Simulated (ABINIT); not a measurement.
Crystal: GaP.

```xyz
4
Lattice="3.8417 0.0000 0.0000 -1.9209 3.3270 0.0000 0.0000 0.0000 6.3329" Properties=species:S:1:pos:R:3 pbc="T T T"
Ga    0.0000    2.2180    0.0003
Ga    1.9209    1.1090    3.1668
P     0.0000    2.2180    2.3682
P     1.9209    1.1090    5.5346
```

Measurements of this composition are mostly on another form, of space group No. 216.

Program: ABINIT 10.8.3 (patched build). Alike in all runs: no spin polarisation; cell as given; smearing fermi-dirac 0.05 eV.

Order these runs on this cell by their band gap on the k mesh, lowest first.
A. level r2SCAN; potentials or basis JTH PAW PBE v2.0; k mesh 3 × 3 × 2; cutoff (eV) 653; fine-grid cutoff 1251.72 eV; mesh quality coarse
B. level LDA-VWN; potentials or basis JTH PAW LDA v2.0; k mesh 8 × 8 × 4; cutoff (eV) 544; fine-grid cutoff 1088.46 eV; mesh quality not flagged
C. level revPBE; potentials or basis JTH PAW PBE v2.0; k mesh 8 × 8 × 4; cutoff (eV) 544; fine-grid cutoff 1088.46 eV; mesh quality not flagged

B (1.20 eV), C (1.43 eV), A (1.74 eV).

Caveats: some runs use coarse meshes; an odd mesh through Γ misses points on the zone boundary, where band edges often lie (some runs).

A k mesh can miss the band edges, odd and even meshes differently.

Runs at the PBE level aren't shown here.

Wall time of the runs with 4 atoms in the input: r2SCAN single point, 53 s; revPBE band structure, 1.9 min; LDA-VWN band structure, 2.5 min. They ran on one thread of Arm Neoverse V1. Launch command: `abinit run.abi > log 2>&1`. The times give a sense of scale, and aren't a controlled comparison. The hosts were shared, so the times are rough.
